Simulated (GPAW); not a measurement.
ZrTiN2:

```
CELL_PARAMETERS angstrom
3.15874 0.00000 0.00000
0.00000 3.15874 0.00000
0.00000 0.00000 4.45966
ATOMIC_POSITIONS crystal
Zr 0.00000 0.00000 0.00000
Ti 0.50000 0.50000 0.50000
N 0.50000 0.50000 0.00000
N 0.00000 0.00000 0.50000
```

The cell comes from a database or a generator and needn't be the stable form of this composition.

* Program: GPAW 26.7.0
* Task: relaxation of cell and atoms
* Functional: LDA
* Potentials or basis: the program's PAW data sets (release 1.2.1) made for this functional
* Cutoff: 800 eV
* Basis: pw
* k mesh: 6 × 6 × 5
* Occupations: fermi-dirac, width 0.05 eV
* Spin: no spin polarisation
* Hubbard terms: Ti d U = 8 eV, Zr d U = 8 eV

At the start: pressure 3.0 GPa; volume 11.12 Å³/atom.

Task: Where does the relaxation end?

Result: Over 5 steps the energy falls by 2.1 meV/atom and the volume is 11.25 Å³/atom (+1.2 %); space group P4/mmm (No. 123, to 0.05 Å).

Step by step:
```
step  energy change (eV)  largest force (eV/Å)  pressure (GPa)  volume (Å³)
   1              0.0000                0.0000            2.95        44.50
   2             -0.0023                0.0000            2.35        44.59
   3             -0.0081                0.0000           -0.14        45.01
   4             -0.0082                0.0000           -0.18        45.02
   5             -0.0085                0.0000           -0.14        45.01
```

Final structure:
```
CELL_PARAMETERS angstrom
3.17709 0.00000 0.00000
0.00000 3.17709 0.00000
0.00000 0.00000 4.45944
ATOMIC_POSITIONS crystal
Zr 0.00000 0.00000 0.00000
Ti 0.50000 0.50000 0.50000
N 0.50000 0.50000 0.00000
N 0.00000 0.00000 0.50000
```

Caveat: the real-space grid changes only in steps as the cell moves; U without spin polarisation on a metal has little footing.

Cost: the LDA+U cell relaxation behind this (4 atoms in its input) needed 1.8 min of wall time on one thread of Intel Xeon 6975P-C (Granite Rapids). The host was shared with other jobs, which can slow a run.
